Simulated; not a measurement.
# WC: the effect of functional

The system is WC.

```xyz
2
Lattice="0.0000 2.1479 2.1479 2.1479 0.0000 2.1479 2.1479 2.1479 0.0000" Properties=species:S:1:pos:R:3 pbc="T T T"
W     0.0000    0.0000    0.0000
C     2.1479    2.1479    2.1479
```

Measurements of this composition are mostly on another form, of space group No. 187.

The cell isn't the ideal one: volume scaled by 0.94.

Alike in all runs:

```yaml
Program: an electronic-structure code
Task: single point
Potentials_or_basis: all-electron LAPW, scalar-relativistic
Basis_error_allowed: 0.001 eV/atom
k_mesh: 10 × 10 × 10
Occupations: fermi-dirac, width 0.05 eV
Spin: no spin polarisation
```

| functional | cutoff | pressure (GPa) |
| --- | --- | --- |
| LDA | 353 eV (chosen from the basis error) | 7.6 |
| PBEsol | 352 eV (chosen from the basis error) | 14.2 |
| r2SCAN | 352 eV (chosen from the basis error) | ? |

Problem. What does the run with functional r2SCAN give?

Solution. Pressure 20.0 GPa.

Wall times with 2 atoms in the input: PBEsol single point, 15 s; LDA single point, 18 s; r2SCAN single point, 27 s. They ran on one thread of AMD EPYC 7R43 (Zen 3). This isn't a like-for-like benchmark. The hosts were shared, so the times are rough. The program was a development build.
